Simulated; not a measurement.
# Notes on Cs2TeI6

```yaml
crystal:
  lattice:
    - [0.00000, 5.83159, 5.83159]
    - [5.83159, 0.00000, 5.83159]
    - [5.83159, 5.83159, 0.00000]
  atoms:
    - { symbol: I, position: [0.75000, 0.25000, 0.25000] }
    - { symbol: I, position: [0.25000, 0.75000, 0.25000] }
    - { symbol: I, position: [0.25000, 0.75000, 0.75000] }
    - { symbol: I, position: [0.75000, 0.25000, 0.75000] }
    - { symbol: I, position: [0.25000, 0.25000, 0.75000] }
    - { symbol: I, position: [0.75000, 0.75000, 0.25000] }
    - { symbol: Cs, position: [0.25000, 0.25000, 0.25000] }
    - { symbol: Cs, position: [0.75000, 0.75000, 0.75000] }
    - { symbol: Te, position: [0.00000, 0.00000, 0.00000] }
```

Single point with r2SCAN, no spin polarisation. Cutoff 500 eV, PAW datasets, 4×4×4 Γ-centred k mesh, fermi-dirac filling (width 0.1 eV).

**Question.** Which element gives electrons and which takes them?

**Answer.** Bader charges in e: Cs +0.85, Te +0.93, I -0.44. In the mean Te gives up most and I takes most.

**Question.** Is it stable against the elements?

**Answer.** -0.94 eV an atom against the elements' usual phases (free molecules for gases, crystals otherwise, with no correction for O₂ or N₂), so it is bound against them; other compounds may still compete. Relaxing would lower it.

**Question.** What do density and ELF say about some of the short contacts?

**Answer.** I–Te at 2.92 Å: least valence density 0.37 e/Å³ and ELF 0.56 there. Cs–I at 4.12 Å: least valence density 0.04 e/Å³ and ELF 0.03 there, so no covalent bond. Both are smooth PAW fields, read partly inside the augmentation spheres.

**Question.** Metal or insulator? Give the gap.

**Answer.** The gap is 1.55 eV, indirect (the least direct gap found is 1.88 eV). A semilocal functional usually gives too small a gap.

Origin: a database entry at a rescaled volume. Caveats: no spin-orbit coupling, which can shift this gap by tenths of an eV.

The run behind this (9 atoms in its input) took 3.3 min on one thread (processor not recorded). The program was a development build.
